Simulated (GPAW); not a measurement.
# Cr3As (Fm-3m) in GPAW: further runs, part 2 of 2

GPAW 26.7.0. The steps go on from the part before.

## 3. Band structure, PBEsol+U, collinear spin, ferromagnetic start

Input file run.py:

```python
from ase import Atoms
from ase.dft.bandgap import bandgap
from ase.io import write
from ase.units import GPa
from gpaw import GPAW, PW, setup_paths

setup_paths.insert(0, '.')

atoms = Atoms(['As', 'Cr', 'Cr', 'Cr'],
              cell=[[0.0, 2.88728, 2.88728],
                    [2.88728, 0.0, 2.88728],
                    [2.88728, 2.88728, 0.0]],
              scaled_positions=[[0.0, 0.0, 0.0],
                                [0.5, 0.5, 0.5],
                                [0.75, 0.75, 0.75],
                                [0.25, 0.25, 0.25]],
              pbc=True)
atoms.set_initial_magnetic_moments([0.0, 3.0, 3.0, 3.0])

calc = GPAW(mode=PW(600),
            xc='PBEsol',
            kpts={'size': (8, 8, 8), 'gamma': True},
            occupations={'name': 'fermi-dirac', 'width': 0.05},
            setups={'Cr': ':d,2.0'},
            nbands=27,
            convergence={'density': 1e-05, 'energy': 1e-05},
            maxiter=150,
            txt='gpaw.txt')
atoms.calc = calc
energy = atoms.get_potential_energy()
forces = atoms.get_forces()
stress = atoms.get_stress()
calc.write('gs.gpw')
write('result.traj', atoms)
print(f'Energy: {energy:.6f} eV')
print('Forces (eV/A):')
print(forces.round(4))
print('Stress (GPa):', (stress / GPa).round(3))
print('Moments:', calc.get_magnetic_moments().round(3))
print('Fermi level:', round(calc.get_fermi_level(), 4), 'eV')
print(f'Gap: {bandgap(calc)[0]:.4f} eV, direct: {bandgap(calc, direct=True)[0]:.4f} eV')

path = atoms.cell.bandpath('GXWKGLUWLK,UX', npoints=80, eps=1e-4)
bs_calc = calc.fixed_density(kpts=path, symmetry='off', nbands=40,
                             convergence={'bands': 'CBM+6.0', 'eigenstates': 1e-6}, txt='bands.txt')
bs = bs_calc.band_structure()
bs.write('bs.json')
print(f'Gap on the path: {bandgap(bs_calc)[0]:.4f} eV')
```

Potentials or basis: PAW data sets generated in the run's folder for this functional, pw.

Command:

```
gpaw-setup -f PBEsol As Cr
OMP_NUM_THREADS=1 python run.py
```

gpaw.txt:

```text
__  _  _
 | _ |_)|_||  |
 |__||  | ||/\| - 26.7.0

Input parameters:
  mode=PW(ecut=600.0),
  convergence={'density': 1e-05, 'energy': 1e-05},
  kpts=MonkhorstPack(size=(8, 8, 8), gamma=True),
  maxiter=150,
  nbands=27,
  occupations=Occupations(name='fermi-dirac', width=0.05),
  setups={'Cr': ':d,2.0'},
  xc=XC(name='PBEsol')

Diagonalizing LCAO Hamiltonian
Converting LCAO to pw mode

                    Cr

                Cr

           Cr

       As

Atoms  # Å, Bohr magnetons
|   | symbol |        x |        y |        z |    initial magnetic moments |
|---|--------|----------|----------|----------|-----------------------------|
| 0 |     As | 0.000000 | 0.000000 | 0.000000 | ( 0.0000,  0.0000,  0.0000) |
| 1 |     Cr | 2.887280 | 2.887280 | 2.887280 | ( 0.0000,  0.0000,  3.0000) |
| 2 |     Cr | 4.330920 | 4.330920 | 4.330920 | ( 0.0000,  0.0000,  3.0000) |
| 3 |     Cr | 1.443640 | 1.443640 | 1.443640 | ( 0.0000,  0.0000,  3.0000) |

Unit cell  # Å
| periodic |        x |        y |        z |  lengths |    angles |
|----------|----------|----------|----------|----------|-----------|
|      yes | 0.000000 | 2.887280 | 2.887280 | 4.083231 | 60.000000 |
|      yes | 2.887280 | 0.000000 | 2.887280 | 4.083231 | 60.000000 |
|      yes | 2.887280 | 2.887280 | 0.000000 | 4.083231 | 60.000000 |

Number of symmetries: 48
Symmetry operations  # r_c * U_cc + t_c -> r_c
|    | kind |            matrix            |
|----|------|------------------------------|
|  0 |  σ   |  1, 0, 0,  1, 0,-1,  1,-1, 0 |
|  1 |  C2  |  1, 0, 0,  1,-1, 0,  1, 0,-1 |
|  2 |  E   |  1, 0, 0,  0, 1, 0,  0, 0, 1 |
|  3 |  σ   |  1, 0, 0,  0, 0, 1,  0, 1, 0 |
|  4 |  C4  |  1, 0,-1,  1, 0, 0,  1,-1, 0 |
|  5 |  S6  |  1, 0,-1,  1,-1, 0,  1, 0, 0 |
|  6 |  σ   |  1, 0,-1,  0, 1,-1,  0, 0,-1 |
|  7 |  C3  |  1, 0,-1,  0, 0,-1,  0, 1,-1 |
|  8 |  S6  |  1,-1, 0,  1, 0, 0,  1, 0,-1 |
|  9 |  C4  |  1,-1, 0,  1, 0,-1,  1, 0, 0 |
| 10 |  C3  |  1,-1, 0,  0,-1, 1,  0,-1, 0 |
| 11 |  σ   |  1,-1, 0,  0,-1, 0,  0,-1, 1 |
| 12 |  σ   |  0, 1, 0,  1, 0, 0,  0, 0, 1 |
| 13 |  C4  |  0, 1, 0,  0, 1,-1, -1, 1, 0 |
[... 177 lines left out ...]
|iter:   6| |  -28.188753 | -1.99 | -1.07 |  +6.5779|
|iter:   7| |  -28.430185 | -2.85 | -1.18 |  +6.0640|
|iter:   8| |  -28.744102 | -1.94 | -1.27 |  +4.3985|
|iter:   9| |  -28.646171 | -2.19 | -1.24 |  +5.6173|
|iter:  10| |  -28.821141 | -2.58 | -1.48 |  +5.3442|
|iter:  11| |  -28.891772 | -2.40 | -1.71 |  +4.8658|
|iter:  12| |  -28.865878 | -2.43 | -1.59 |  +5.4337|
|iter:  13| |  -28.878437 | -3.70 | -1.63 |  +5.1604|
|iter:  14| |  -28.879846 | -4.51 | -2.00 |  +5.0541|
|iter:  15| |  -28.880457 | -4.58 | -2.32 |  +4.9990|
|iter:  16| |  -28.880351 | -4.87 | -2.69 |  +4.9529|
|iter:  17| |  -28.880331c| -6.03 | -3.45 |  +4.9534|
|iter:  18| |  -28.880310c| -6.53 | -3.79 |  +4.9527|
|iter:  19| |  -28.880310c| -7.30 | -4.13 |  +4.9530|
|iter:  20| |  -28.880308c| -7.72c| -4.49 |  +4.9530|
|iter:  21| |  -28.880307c| -7.97c| -4.95 |  +4.9530|
|iter:  22| |  -28.880307c| -8.64c| -5.76c|  +4.9530|

Converged in 22 steps
Energy contributions relative to reference atoms: (reference = -147118.815412)

Energy contributions:
  Kinetic:          17.723408
  Coulomb:         -20.791612
  Zero:              0.490774
  External:          0.000000
  Xc:              -26.298220
  Entropy:          -0.009316
  Spinorbit:         0.000000
  ----------------------------
  Free energy:     -28.884966
  Extrapolated:    -28.880307

dipole moment: (-19.042525, -19.042525, -19.042525)  # |e|*Ang

Total magnetic moment: (0.000000, 0.000000, 4.952954)

Local magnetic moments
|        x |        y |         z |
|----------|----------|-----------|
| 0.000000 | 0.000000 | -0.069447 |  # As   0
| 0.000000 | 0.000000 |  0.516717 |  # Cr   1
| 0.000000 | 0.000000 |  2.076422 |  # Cr   2
| 0.000000 | 0.000000 |  2.076422 |  # Cr   3

Fermi level: 12.183
Eigenvalues  # (at kpt = [0.000, 0.000, 0.000])
| band index |      eig [eV] | occ [0-1] |      eig [eV] | occ [0-1] |
|------------|---------------|-----------|---------------|-----------|
|          0 |        -1.885 |     1.000 |        -1.771 |     1.000 |
|        ... |               |           |               |           |
|          4 |         7.724 |     1.000 |         9.588 |     1.000 |
|          5 |         7.724 |     1.000 |         9.588 |     1.000 |
|          6 |        10.296 |     1.000 |        10.611 |     1.000 |
|          7 |        10.296 |     1.000 |        10.611 |     1.000 |
|          8 |        10.296 |     1.000 |        10.611 |     1.000 |
|          9 |        11.818 |     0.999 |        12.523 |     0.001 |
|         10 |        11.818 |     0.999 |        14.616 |     0.000 |
|         11 |        11.818 |     0.999 |        14.616 |     0.000 |
|         12 |        12.168 |     0.578 |        14.616 |     0.000 |
|         13 |        12.168 |     0.578 |        15.057 |     0.000 |
|         14 |        12.269 |     0.152 |        15.057 |     0.000 |
|         15 |        12.793 |     0.000 |        15.565 |     0.000 |
|         16 |        12.793 |     0.000 |        15.565 |     0.000 |
|         17 |        14.471 |     0.000 |        16.437 |     0.000 |
|         18 |        14.471 |     0.000 |        16.437 |     0.000 |
|        ... |               |           |               |           |
|         26 |        23.550 |     0.000 |        25.660 |     0.000 |

No gap
No difference between direct/indirect transitions

Forces  # eV/Ang
|       x |        y |        z |
|---------|----------|----------|
| 0.00000 |  0.00000 | -0.00000 |  # As   0
| 0.00000 |  0.00000 |  0.00000 |  # Cr   1
| 0.00000 | -0.00000 | -0.00000 |  # Cr   2
| 0.00000 | -0.00000 |  0.00000 |  # Cr   3

Stress tensor  # eV/Ang^3
|         x |         y |         z |
|-----------|-----------|-----------|
| -0.079209 |  0.000000 | -0.000000 |
|  0.000000 | -0.079209 | -0.000000 |
| -0.000000 | -0.000000 | -0.079209 |

# Writing to gs.gpw (mode='')
```

stdout:

```text
Energy: -28.880307 eV
Forces (eV/A):
[[ 0.  0. -0.]
 [ 0.  0.  0.]
 [ 0. -0. -0.]
 [ 0. -0.  0.]]
Stress (GPa): [-12.691 -12.691 -12.691  -0.     -0.      0.   ]
Moments: [-0.069  0.517  2.076  2.076]
Fermi level: 12.1834 eV
Gap: 0.0000 eV, direct: 0.0000 eV
Gap on the path: 0.0000 eV
```

It took 1.7 min on 1 thread of AMD EPYC 9R45 (Zen 5), shared host; peak memory 0.45 GiB.

What came out:

```
Free energy             : -28.8850 eV
Pressure                : 12.7 GPa
Band gap along the path : none (metal or under the smearing width)
Net moment              : 4.95 μB per cell
Site moments            : As -0.07; Cr +0.52, +2.08 μB
```

Levels at the corners of the path, in eV from the Fermi level:
Spin up:
```
point  band 12  band 13  band 14  band 15  band 16  band 17
    Γ    -0.37    -0.02    -0.02     0.09     0.61     0.61
    X    -1.88    -1.33    -0.98     0.55     0.84     1.19
    W    -1.89    -1.02    -0.82     0.73     0.73     1.28
    K    -1.85    -1.09    -0.94     0.79     0.84     1.23
    Γ    -0.37    -0.02    -0.02     0.09     0.61     0.61
    L    -1.89    -0.31    -0.31     0.92     0.92     1.60
    U    -1.85    -1.09    -0.94     0.79     0.84     1.23
    W    -1.89    -1.02    -0.82     0.73     0.73     1.28
    L    -1.89    -0.31    -0.31     0.92     0.92     1.60
    K    -1.85    -1.09    -0.94     0.79     0.84     1.23
    U    -1.85    -1.09    -0.94     0.79     0.84     1.23
    X    -1.88    -1.33    -0.98     0.55     0.84     1.19
```
Spin down:
| point | band 5 | band 6 | band 7 | band 8 | band 9 | band 10 | band 11 | band 12 | band 13 | band 14 |
| --- | --- | --- | --- | --- | --- | --- | --- | --- | --- | --- |
| Γ | -2.60 | -2.60 | -1.57 | -1.57 | -1.57 | 0.34 | 2.43 | 2.43 | 2.43 | 2.87 |
| X | -3.47 | -3.06 | -1.29 | -1.29 | -0.90 | 1.13 | 1.13 | 1.35 | 1.72 | 2.43 |
| W | -2.36 | -1.73 | -1.73 | -1.19 | 0.07 | 0.07 | 0.44 | 1.70 | 1.70 | 1.74 |
| K | -2.83 | -1.75 | -1.62 | -1.06 | -0.28 | 0.30 | 0.42 | 1.34 | 1.91 | 2.38 |
| Γ | -2.60 | -2.60 | -1.57 | -1.57 | -1.57 | 0.34 | 2.43 | 2.43 | 2.43 | 2.87 |
| L | -1.64 | -1.64 | -1.50 | -0.83 | -0.83 | 0.18 | 0.83 | 0.83 | 1.84 | 1.84 |
| U | -2.83 | -1.75 | -1.62 | -1.06 | -0.28 | 0.30 | 0.42 | 1.34 | 1.91 | 2.38 |
| W | -2.36 | -1.73 | -1.73 | -1.19 | 0.07 | 0.07 | 0.44 | 1.70 | 1.70 | 1.74 |
| L | -1.64 | -1.64 | -1.50 | -0.83 | -0.83 | 0.18 | 0.83 | 0.83 | 1.84 | 1.84 |
| K | -2.83 | -1.75 | -1.62 | -1.06 | -0.28 | 0.30 | 0.42 | 1.34 | 1.91 | 2.38 |
| U | -2.83 | -1.75 | -1.62 | -1.06 | -0.28 | 0.30 | 0.42 | 1.34 | 1.91 | 2.38 |
| X | -3.47 | -3.06 | -1.29 | -1.29 | -0.90 | 1.13 | 1.13 | 1.35 | 1.72 | 2.43 |

Caveat: only a ferromagnetic start was run, and an antiferromagnetic order may lie lower in energy; the U is typed as a test and isn't derived for this compound.
